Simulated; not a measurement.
## MoS2: field gradients against cell size

Reference cell: a structure deposited in the COD, its atoms then relaxed with PBE in this cell.

```xyz
3
Lattice="1.5815 0.9131 6.1233 -1.5815 0.9131 6.1233 0.0000 -1.8262 6.1233" Properties=species:S:1:pos:R:3 pbc="T T T"
Mo    0.0000    0.0000   -0.0001
S     0.0000    0.0000    4.5612
S     0.0000    0.0000    7.6862
```

Sites (sets of like atoms) are named by element and the number of their first atom in this list.

Computed with an electronic-structure code: DFT, PBE, plane waves and PAW, scalar-relativistic, collinear spin, 420 eV cutoff, Γ-centred 16×16×16 k-points, Fermi–Dirac smearing 0.02 eV. Start moments as typed (μB): 2 on each Mo, none on the rest.

The cell is scaled uniformly, and the ions relax again at each size.

```
V/V₀   Mo V_zz (η)   S2 V_zz (η)   S3 V_zz (η)
0.94  -6.53 (0.00)  -4.89 (0.00)  -4.60 (0.00)
0.96  -6.84 (0.00)  -5.04 (0.00)  -4.79 (0.00)
0.98  -7.13 (0.00)  -5.18 (0.00)  -4.96 (0.00)
1.00  -7.41 (0.00)  -5.32 (0.00)  -5.14 (0.00)
1.02  -7.65 (0.00)  -5.45 (0.00)  -5.29 (0.00)
1.04  -7.89 (0.00)  -5.58 (0.00)  -5.44 (0.00)
1.06             ?             ?             ?
```

(1) Fill in the row for V/V₀ = 1.06 (V_zz in 10²¹ V/m²).

Without spin–orbit coupling (the program notes it for Mo) the gradients can shift by some per cent, and by up to a factor of two, as the program warns. The start moments die out, and the run ends without spin.

## Answers

(1) Mo: -8.12 (0.00), S2: -5.71 (0.00), S3: -5.59 (0.00). Worked for Mo: a power law through the other 6 rows, |V_zz| = 7.37 × (V/V₀)^1.87, gives 8.22 at V/V₀ = 1.06, against 8.12 from the run (+1.2 %). Logarithmic slopes d ln|V_zz|/d ln V over the series: Mo 1.8, S2 1.3, S3 1.6. Point charges on a uniformly scaled lattice would give −1; atoms that shift within the cell as it changes, and charge that moves in the bonds, make the difference.

No dispersion correction is included, which matters between the layers of this solid.

Run times: 7 timed runs behind this (inputs of 3 atoms) needed 3.1 to 3.8 min of wall time each (median 3.6 min), on one thread of Intel Xeon Platinum 8488C (Sapphire Rapids). Launch command: `dft run input.yaml --threads 1 --pin off --max-ram 3072MiB --backend cpu --events-out ev --progress --plain --runs-dir out`. The hosts were shared, so the times are rough. The program was a development build.
